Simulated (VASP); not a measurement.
Crystal: CsMg3.

```
Cs Mg
1.0
     3.75260    0.00000    0.00000
     0.00000    4.90076    0.00000
     0.00000    0.00000    8.43452
Cs Mg
1 3
Cartesian
  1.8763 0.0000 1.1605
  1.8763 2.4504 6.3178
  0.0000 2.4504 3.7886
  0.0000 0.0000 5.6021
```

The cell comes from a database or a generator and needn't be the stable form of this composition.

```yaml
Program: VASP 6.6.1
Task: relaxation of cell and atoms
Functional: rev-vdW-DF2
Potentials_or_basis: VASP PAW PBE potentials, release 64 (Cs_sv, Mg)
Cutoff: 600 eV
k_mesh: 5 × 5 × 3
Occupations: fermi-dirac, width 0.05 eV
Spin: no spin polarisation
```

At the start: pressure -0.3 GPa; volume 38.78 Å³/atom.

Q: Where does the relaxation end?

A: Over 13 steps the energy falls by 10.9 meV/atom and the volume is 36.80 Å³/atom (-5.1 %); space group Pmm2 (No. 25, to 0.05 Å).

Step by step:
```csv
step,energy change (eV),largest force (eV/Å),pressure (GPa),volume (Å³)
1,0.0000,0.0935,-0.35,155.12
2,-0.0167,0.0678,-0.25,153.23
3,-0.0313,0.0596,-0.03,149.67
4,-0.0314,0.0651,0.00,149.30
5,-0.0331,0.0552,0.00,149.12
6,-0.0371,0.0280,-0.02,148.58
7,-0.0404,0.0728,-0.03,147.42
8,-0.0405,0.0639,-0.03,147.61
9,-0.0417,0.0544,0.05,146.95
10,-0.0417,0.0541,0.05,146.94
11,-0.0427,0.0382,-0.01,147.49
12,-0.0429,0.0257,-0.05,147.91
13,-0.0435,0.0139,0.02,147.19
```

Final structure:
```yaml
crystal:
  lattice:
    - [3.62277, 0.00000, 0.00000]
    - [0.00000, 5.11078, 0.00000]
    - [0.00000, 0.00000, 7.94984]
  atoms:
    - { symbol: Cs, position: [0.50000, 0.00000, 0.13751] }
    - { symbol: Mg, position: [0.50000, 0.50000, 0.75512] }
    - { symbol: Mg, position: [0.00000, 0.50000, 0.44609] }
    - { symbol: Mg, position: [0.00000, 0.00000, 0.66128] }
```

Caveat: the PAW data sets were made with another functional, which shifts forces and pressure a little.

Timing: the rev-vdW-DF2 cell relaxation behind this (4 atoms in its input) took 14 min (wall time) on one MPI rank of Intel Xeon 6975P-C (Granite Rapids). Launch command: `mpirun -np 1 vasp_std > vasp.out`. The host was shared, so the time is rough.
